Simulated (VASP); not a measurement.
# WSe2 in VASP: settings compared, part 2 of 2

VASP 6.6.1.

## 4. Relaxation of cell and atoms, PBE

Contents of INCAR:

```
SYSTEM = WSe2
PREC = Accurate ; ENCUT = 600
EDIFF = 1E-6 ; ISMEAR = 0
SIGMA = 0.03 ; LREAL = .False.
LASPH = .True. ; NELM = 80
ALGO = Normal ; ISIF = 3
LWAVE = .False. ; LCHARG = .False.
GGA = PE ; IBRION = 2
NSW = 90 ; EDIFFG = -0.01
LATTICE_CONSTRAINTS = .TRUE. .TRUE. .FALSE. ; KPAR = 4
```

Contents of KPOINTS:

```
regular mesh
0
Gamma
  12 12 1
  0 0 0
```

Contents of POSCAR:

```
WSe2
1.0
    3.2900000000      0.0000000000      0.0000000000
   -1.6450000000      2.8492235800      0.0000000000
    0.0000000000      0.0000000000     34.3162600000
Se W
6 3
Direct
    0.3333333300      0.6666666700      0.2622663400
    0.3333333300      0.6666666700      0.3597787200
    0.6666666700      0.3333333300      0.4512438100
    0.6666666700      0.3333333300      0.5487561900
    0.3333333300      0.6666666700      0.6402212800
    0.3333333300      0.6666666700      0.7377336600
    0.6666666700      0.3333333300      0.3110225300
    0.3333333300      0.6666666700      0.5000000000
    0.6666666700      0.3333333300      0.6889774700
```

Command:

```sh
$ cat potpaw_PBE.64/Se/POTCAR potpaw_PBE.64/W_sv/POTCAR > POTCAR
$ mpirun -np 4 vasp_std > vasp.out
```

Run time: 46 min. Hardware: 4 MPI ranks of Intel Xeon Platinum 8488C (Sapphire Rapids), shared host; peak memory 0.74 GiB.

Results (log left out):

```
Free energy                            : -64.8798 eV
Relaxed volume                         : 36.48 Å³/atom
Relaxed cell                           : a = 3.324 Å, b = 3.324 Å, c = 34.316 Å, α = 90.00°, β = 90.00°, γ = 120.00°
Space group after relaxing (to 0.05 Å) : P-6m2 (No. 187)
Energy gained by relaxing              : 15.4 meV/atom
Ionic steps                            : 45
Largest force after relaxing           : 0.007 eV/Å
Band gap on the k mesh                 : 1.49 eV, indirect (least direct gap 1.51 eV)
```

Forces on the atoms (eV/Å):
```
Se   0.000  0.000 -0.001
Se   0.000  0.000 -0.003
Se   0.000  0.000 -0.007
Se   0.000  0.000  0.007
Se   0.000  0.000  0.003
Se   0.000  0.000  0.001
W    0.000  0.000  0.001
W    0.000  0.000  0.000
W    0.000  0.000 -0.001
```

Step by step:
```csv
step,energy change (eV),largest force (eV/Å),pressure (GPa),volume (Å³)
1,0.0000,0.3330,2.13,321.68
3,-0.0465,0.1173,0.26,328.48
5,-0.0497,0.0604,0.33,329.72
7,-0.0510,0.0716,0.32,329.93
9,-0.0594,0.1389,0.11,330.74
11,-0.0614,0.2739,-0.06,331.37
13,-0.0626,0.2714,-0.03,331.25
15,-0.0677,0.2601,0.07,330.69
17,-0.0809,0.3050,0.52,328.47
19,-0.0834,0.3984,0.85,326.93
21,-0.0977,0.2987,0.66,327.03
23,-0.1260,0.1386,-0.12,327.50
25,-0.1281,0.1278,-0.07,327.42
27,-0.1312,0.2428,0.67,326.57
29,-0.1346,0.1353,0.32,327.32
31,-0.1361,0.0591,-0.13,330.24
33,-0.1372,0.0686,0.06,329.00
35,-0.1376,0.0494,0.03,328.96
37,-0.1383,0.1020,-0.09,328.12
39,-0.1388,0.0293,0.04,327.87
41,-0.1389,0.0106,0.02,327.95
43,-0.1389,0.0141,0.01,328.02
45,-0.1389,0.0071,0.02,328.34
```

Final structure:
```xyz
9
Lattice="3.3239 0.0000 0.0000 -1.6619 2.8786 0.0000 0.0000 0.0000 34.3163" Properties=species:S:1:pos:R:3 pbc="T T T"
Se    0.0000    1.9191    8.1276
Se    0.0000    1.9191   11.4866
Se    1.6619    0.9595   15.4791
Se    1.6619    0.9595   18.8371
Se    0.0000    1.9191   22.8297
Se    0.0000    1.9191   26.1887
W     1.6619    0.9595    9.8069
W     0.0000    1.9191   17.1581
W     1.6619    0.9595   24.5093
```

Levels at points of the mesh, in eV from the valence-band top:
```tsv
k point	band 37	band 38	band 39	band 40	band 41	band 42
(0.00, 0.00, 0.00)	-0.50	-0.28	-0.10	2.86	2.86	2.86
(0.50, 0.00, 0.00)	-0.99	-0.97	-0.96	2.31	2.31	2.32
```

Caveat: spin-orbit coupling is left out, which moves the levels of the heavy elements; without dispersion, layers of such crystals drift apart on relaxing, which shifts levels and gaps; volumes and pressures include the vacuum. Zero-point motion and thermal expansion aren't in these numbers.

## 5. Relaxation of cell and atoms, PBE

This run uses another cell than the first one, of 36.48 Å³/atom, 1.021 times its volume.

Contents of INCAR:

```
SYSTEM = WSe2
PREC = Accurate ; ENCUT = 600
EDIFF = 1E-7 ; ISMEAR = 0
SIGMA = 0.03 ; LREAL = .False.
LASPH = .True. ; NELM = 80
ALGO = Normal ; ISIF = 3
LWAVE = .False. ; LCHARG = .False.
GGA = PE ; IBRION = 2
NSW = 90 ; EDIFFG = -0.005
LATTICE_CONSTRAINTS = .TRUE. .TRUE. .FALSE. ; KPAR = 4
```

KPOINTS is that of step 4.

Contents of POSCAR:

```
WSe2                                    
1.0
    3.3238945166      0.0000000000      0.0000000000
   -1.6619472583      2.8785770924      0.0000000000
    0.0000000000      0.0000000000     34.3162600000
  Se              W             
     6     3
Direct
     0.3333333300000021    0.6666666699999979    0.2368435752865655
     0.3333333300000021    0.6666666699999979    0.3347275723351728
     0.6666666699999979    0.3333333300000021    0.4510728095864380
     0.6666666699999979    0.3333333300000021    0.5489271904135623
     0.3333333300000021    0.6666666699999979    0.6652724276648274
     0.3333333300000021    0.6666666699999979    0.7631564247134344
     0.6666666699999979    0.3333333300000021    0.2857806158222382
     0.3333333300000021    0.6666666699999979    0.5000000000000000
     0.6666666699999979    0.3333333300000021    0.7142193841777621
```

Command:

```sh
$ cat potpaw_PBE.64/Se/POTCAR potpaw_PBE.64/W_sv/POTCAR > POTCAR
$ mpirun -np 4 vasp_std > vasp.out
```

Wall time 5.2 min (4 MPI ranks of Intel Xeon Platinum 8488C (Sapphire Rapids), shared host); peak memory 0.73 GiB.

Results (log left out):

| Item | Value |
| --- | --- |
| Free energy | -64.8802 eV |
| Relaxed volume | 36.46 Å³/atom |
| Relaxed cell | a = 3.323 Å, b = 3.323 Å, c = 34.316 Å, α = 90.00°, β = 90.00°, γ = 120.00° |
| Space group after relaxing (to 0.05 Å) | P-6m2 (No. 187) |
| Energy gained by relaxing | 0.0 meV/atom |
| Ionic steps | 5 |
| Largest force after relaxing | 0.004 eV/Å |
| Band gap on the k mesh | 1.49 eV, indirect (least direct gap 1.52 eV) |

Forces in eV/Å, atoms in the order of the input:
```
Se   0.000  0.000 -0.004
Se   0.000  0.000  0.000
Se   0.000  0.000 -0.001
Se   0.000  0.000  0.001
Se   0.000  0.000  0.000
Se   0.000  0.000  0.004
W    0.000  0.000 -0.002
W    0.000  0.000  0.000
W    0.000  0.000  0.002
```

Final structure:
```cif
data_structure
_symmetry_space_group_name_H-M 'P 1'
_symmetry_Int_Tables_number 1
_cell_length_a 3.3229
_cell_length_b 3.3229
_cell_length_c 34.3163
_cell_angle_alpha 90.000
_cell_angle_beta 90.000
_cell_angle_gamma 120.000
_cell_volume 328.14
loop_
_atom_site_label
_atom_site_type_symbol
_atom_site_fract_x
_atom_site_fract_y
_atom_site_fract_z
_atom_site_occupancy
Se1 Se 0.33333 0.66667 0.23683 1
Se2 Se 0.33333 0.66667 0.33473 1
Se3 Se 0.66667 0.33333 0.45105 1
Se4 Se 0.66667 0.33333 0.54895 1
Se5 Se 0.33333 0.66667 0.66527 1
Se6 Se 0.33333 0.66667 0.76317 1
W1 W 0.66667 0.33333 0.28578 1
W2 W 0.33333 0.66667 0.50000 1
W3 W 0.66667 0.33333 0.71422 1
```

Levels at points of the mesh, in eV from the valence-band top:
| k point | band 36 | band 37 | band 38 | band 39 | band 40 | band 41 | band 42 | band 43 |
| --- | --- | --- | --- | --- | --- | --- | --- | --- |
| (0.00, 0.00, 0.00) | -1.25 | -0.50 | -0.28 | -0.10 | 2.86 | 2.86 | 2.87 | 2.87 |
| (0.50, 0.00, 0.00) | -0.99 | -0.99 | -0.97 | -0.96 | 2.31 | 2.32 | 2.32 | 2.64 |

Caveat: spin-orbit coupling is left out, which moves the levels of the heavy elements; without dispersion, layers of such crystals drift apart on relaxing, which shifts levels and gaps; volumes and pressures include the vacuum.
